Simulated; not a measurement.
**TiZn3: a single-point run**

The task is a single-point run on TiZn3. The structure is shown as the input types it.

Program: an electronic-structure code. Level of theory: DFT, PBE, all-electron LAPW, scalar-relativistic. These are calculated values, not measurements.

## Step 1: Starting point

It takes space group Pm-3m (No. 221, cubic). Conventional cell: a = 3.932 Å, b = 3.932 Å, c = 3.932 Å, α = 90.00°, β = 90.00°, γ = 90.00°. Ti (site symmetry m-3m) has 12 Zn at 2.78 Å as nearest neighbours. Zn (site symmetry 4/mmm) is surrounded by 4 Ti at 2.78 Å and 8 Zn at 2.78 Å.

As a file:

```cif
data_structure
_symmetry_space_group_name_H-M 'Pm-3m'
_symmetry_Int_Tables_number 221
_cell_length_a 3.9322
_cell_length_b 3.9322
_cell_length_c 3.9322
_cell_angle_alpha 90.000
_cell_angle_beta 90.000
_cell_angle_gamma 90.000
_cell_volume 60.80
loop_
_atom_site_label
_atom_site_type_symbol
_atom_site_symmetry_multiplicity
_atom_site_Wyckoff_symbol
_atom_site_fract_x
_atom_site_fract_y
_atom_site_fract_z
_atom_site_occupancy
Ti1 Ti 1 a 0.00000 0.00000 0.00000 1
Zn1 Zn 3 c 0.00000 0.50000 0.50000 1
```

## Step 2: Running it

File input.yaml:

```yaml
crystal:
  lattice:
    - [3.9322, 0.0, 0.0]
    - [0.0, 3.9322, 0.0]
    - [0.0, 0.0, 3.9322]
  atoms:
    - { symbol: Ti, position: [0.0, 0.0, 0.0] }
    - { symbol: Zn, position: [0.0, 0.5, 0.5] }
    - { symbol: Zn, position: [0.5, 0.0, 0.5] }
    - { symbol: Zn, position: [0.5, 0.5, 0.0] }
kpoints:
  mp_grid: { grid: [9, 9, 9] }
  band_path:
    path:
      - [0.0, 0.0, 0.0]
      - [0.0, 0.5, 0.0]
      - [0.5, 0.5, 0.0]
      - [0.0, 0.0, 0.0]
      - [0.5, 0.5, 0.5]
      - [0.0, 0.5, 0.0]
      - [0.5, 0.5, 0.5]
      - [0.5, 0.5, 0.0]
    npoints: 14
scf:
  occupations: { method: gaussian, width: 2.0 }
  max_iter: 100
hamiltonian:
  xc: pbe
  pseudopotentials: { kind: all_electron, lapw: { basis_error: 0.001 } }
output:
  forces: true
  stress: true
  eigenvalues: true
  populations: true
```

Started as:

```console
dft run input.yaml --threads 1 --pin off --max-ram 4096MiB --backend cpu --events-out ev --progress --plain --runs-dir out
```

**Question.** How will this run end, and is anything wrong with its input?

The run converged and reported no error. Convergence says nothing about whether the input makes sense.

The suspect setting: scf.occupations.method is gaussian; scf.occupations.width is 2.0. The width is far wider than usual, so occupations near the Fermi level are blurred and the entropy term grows.

The test: set scf.occupations.method to fermi_dirac and scf.occupations.width to 0.05.

Of two timed runs behind this (inputs of 4 atoms), the shorter took 34 s of wall time and the longer 47 s, on one thread of Intel Xeon Platinum 8488C (Sapphire Rapids). The hosts were shared with other jobs. The program was a development build.
